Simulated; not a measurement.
Input and command of a calculation (plane waves; scalar-relativistic PAW potentials unless the input names others):

```yaml
crystal:
  lattice:
    - [3.2347994876, 0.0, 0.0]
    - [-1.6173997438, 2.8014185324, 0.0]
    - [0.0, 0.0, 11.3718260025]
  atoms:
    - { symbol: Ti, position: [0.3333333333, 0.6666666667, 0.0991163574] }
    - { symbol: Ti, position: [0.6666666667, 0.3333333333, 0.5991163574] }
    - { symbol: Ti, position: [0.3333333333, 0.6666666667, 0.4008836426] }
    - { symbol: Ti, position: [0.6666666667, 0.3333333333, 0.9008836426] }
    - { symbol: C, position: [0.0, 0.0, 0.0] }
    - { symbol: C, position: [0.0, 0.0, 0.5] }
    - { symbol: S, position: [0.6666666667, 0.3333333333, 0.25] }
    - { symbol: S, position: [0.3333333333, 0.6666666667, 0.75] }
basis:
  ecutwfc: 420
kpoints:
  mp_grid: { grid: [12, 12, 4] }
hamiltonian:
  xc: pbe
scf:
  max_iter: 50
output:
  forces: true
  eigenvalues: true
  stress: true
relax:
  adjacent_minimum: "off"
  f_tol: 0.01
  max_steps: 30
  cell: { stress_tol: 0.1, fix: [volume] }
```

```bash
dft run input.yaml --threads 2 --pin off --max-ram 5120MiB --backend cpu --events-out ev --progress --plain --runs-dir out
```

Question: What will the program do with this input?

Answer: The program refuses it, because of no occupation method (scf.occupations: {"method": "gaussian", "width": 0.1} → not typed). With the sound run's settings it is accepted.

Abridged log:
```
Error: YAML parse error: `scf.occupations.method` is required: fixed only where the cell keeps a band gap throughout the run, explicit beside scf.occupations.values (under evaluate: without them), else a smearing such as fermi_dirac (scf.occupations.width is optional; its entry in the input reference gives the default)
```